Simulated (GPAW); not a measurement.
A calculation with GPAW 26.7.0 of CaF2 (native input, structure from a P1 CIF):

The input run.py:

```python
from ase.io import read
from gpaw import PW
from gpaw.dft import DFT

atoms = read('CaF2.cif')

dft = DFT(atoms,
          mode=PW(800),
          xc='PBE',
          kpts={'size': (7, 7, 9), 'gamma': True},
          occupations={'name': 'fermi-dirac', 'width': 0.05},
          nbands=22,
          convergence={'density': 1e-05, 'energy': 1e-05},
          maxiter=150,
          txt='gpaw.txt')
print(f'Energy: {dft.calculate_energy():.6f} eV')
print('Forces (eV/A):')
print(dft.calculate_forces().round(4))
print('Stress (eV/A^3):', dft.calculate_stress().round(6))
dft.write_gpw_file('gs.gpw')
```

File CaF2.cif:

```cif
data_CaF2
_cell_length_a 3.74957300
_cell_length_b 3.74957300
_cell_length_c 3.02289400
_cell_angle_alpha 90.00000000
_cell_angle_beta 90.00000000
_cell_angle_gamma 90.00000000
_space_group_name_H-M_alt 'P1'
_space_group_name_Hall 'P 1'
_space_group_IT_number 1
loop_
_space_group_symop_operation_xyz
'x,y,z'
loop_
_atom_site_label
_atom_site_type_symbol
_atom_site_symmetry_multiplicity
_atom_site_Wyckoff_symbol
_atom_site_fract_x
_atom_site_fract_y
_atom_site_fract_z
_atom_site_occupancy
Ca1 Ca 1 a 0.0000000000 0.0000000000 0.5000000000 1
F1 F 1 a 0.5000000000 0.0000000000 0.0000000000 1
F2 F 1 a 0.0000000000 0.5000000000 0.0000000000 1
```

Potentials or basis: GPAW PAW data sets (gpaw-data 1.2.1), pw.

The run is started by

```sh
$ OMP_NUM_THREADS=1 python run.py
```

The cell comes from a database or a generator and needn't be the stable form of this composition.

Problem. Write the same calculation in another form: ASE script, structure typed inline.

Solution. As run:

Contents of run.py:

```python
from ase import Atoms
from ase.dft.bandgap import bandgap
from ase.io import write
from ase.units import Bohr, GPa
from gpaw import GPAW, PW
from gpaw.elf import elf_from_dft_calculation

atoms = Atoms(['Ca', 'F', 'F'],
              cell=[[3.749573, 0.0, 0.0],
                    [0.0, 3.749573, 0.0],
                    [0.0, 0.0, 3.022894]],
              scaled_positions=[[0.0, 0.0, 0.5],
                                [0.5, 0.0, 0.0],
                                [0.0, 0.5, 0.0]],
              pbc=True)

calc = GPAW(mode=PW(800),
            xc='PBE',
            kpts={'size': (7, 7, 9), 'gamma': True},
            occupations={'name': 'fermi-dirac', 'width': 0.05},
            nbands=22,
            convergence={'density': 1e-05, 'energy': 1e-05},
            maxiter=150,
            txt='gpaw.txt')
atoms.calc = calc
energy = atoms.get_potential_energy()
forces = atoms.get_forces()
stress = atoms.get_stress()
calc.write('gs.gpw')
write('result.traj', atoms)
print(f'Energy: {energy:.6f} eV')
print('Forces (eV/A):')
print(forces.round(4))
print('Stress (GPa):', (stress / GPa).round(3))
print('Fermi level:', round(calc.get_fermi_level(), 4), 'eV')
print(f'Gap: {bandgap(calc)[0]:.4f} eV, direct: {bandgap(calc, direct=True)[0]:.4f} eV')

# fields on the real-space grid
write('density.cube', atoms, data=calc.get_pseudo_density() * Bohr**3)
write('potential.cube', atoms, data=calc.get_electrostatic_potential())
write('elf.cube', atoms, data=elf_from_dft_calculation(calc).data)
```

Potentials or basis: GPAW PAW data sets (gpaw-data 1.2.1), pw.

Run with:

```sh
$ OMP_NUM_THREADS=1 python run.py
```

Both were run:

|  | native input, structure from a P1 CIF | ASE script, structure typed inline |
| --- | --- | --- |
| Pressure | -1.3 GPa | -1.3 GPa |
| Band gap on the k mesh | 5.22 eV, indirect (least direct gap 5.76 eV) | 5.22 eV, indirect (least direct gap 5.76 eV) |

Keys that steer only the numerical path or the files written may differ.

Caveat: an odd mesh through Γ misses points on the zone boundary, where band edges often lie.

Of two timed runs behind this (PBE single point; inputs of 3 atoms), the shorter took 22 s of wall time and the longer 23 s, on one thread of AMD EPYC 7B13 (Zen 3). The hosts were shared, so the times are rough.
